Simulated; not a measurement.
The system is Al2O3.

```
Al O
1.0
     4.43348   -2.86990    0.00000
     4.43348    2.86990    0.00000
    -2.18855    0.00000    4.65786
Al O
4 6
Direct
  0.74202 0.92725 0.41896
  0.25798 0.07275 0.58104
  0.92725 0.74202 0.91896
  0.07275 0.25798 0.08104
  0.39269 0.18062 0.35495
  0.95736 0.04264 0.25000
  0.81938 0.60731 0.14505
  0.60731 0.81938 0.64505
  0.04264 0.95736 0.75000
  0.18062 0.39269 0.85495
```

The cell comes from a database or a generator and needn't be the stable form of this composition.

Base run:

- Program: an electronic-structure code
- Functional: revPBE
- Potentials or basis: built-in PAW
- Cutoff: 420 eV (not typed: the program's choice for these potentials)
- k mesh: 6 × 6 × 6
- Occupations: fermi-dirac, width 0.05 eV
- Spin: no spin polarisation

Its results: band gap on the k mesh 4.76 eV, direct; pressure 3.4 GPa; largest force 0.139 eV/Å.

Q: After a change of settings the same cell gave: band gap on the k mesh 4.79 eV, direct; pressure 4.2 GPa; largest force 0.176 eV/Å. Which change was it?
A. functional from revPBE to BLYP
B. functional from revPBE to LDA
C. functional from revPBE to PBEsol
D. functional from revPBE to RPBE

A: D.

Caveats: the PAW data sets come from PBE, with cores solved anew for the run's functional, which leaves a small shift of forces and pressure.

Runs at the PBE level aren't shown here.

Time and hardware: 6 timed runs behind this (inputs of 10 atoms) took 17 to 33 s of wall time each (median 18 s), on 4 threads of Arm Neoverse V2. Launch command: `dft run input.yaml --threads 4 --pin off --max-ram 11264MiB --backend cpu --events-out ev --progress --plain --runs-dir out`. The hosts were shared with other jobs. The program was a development build.
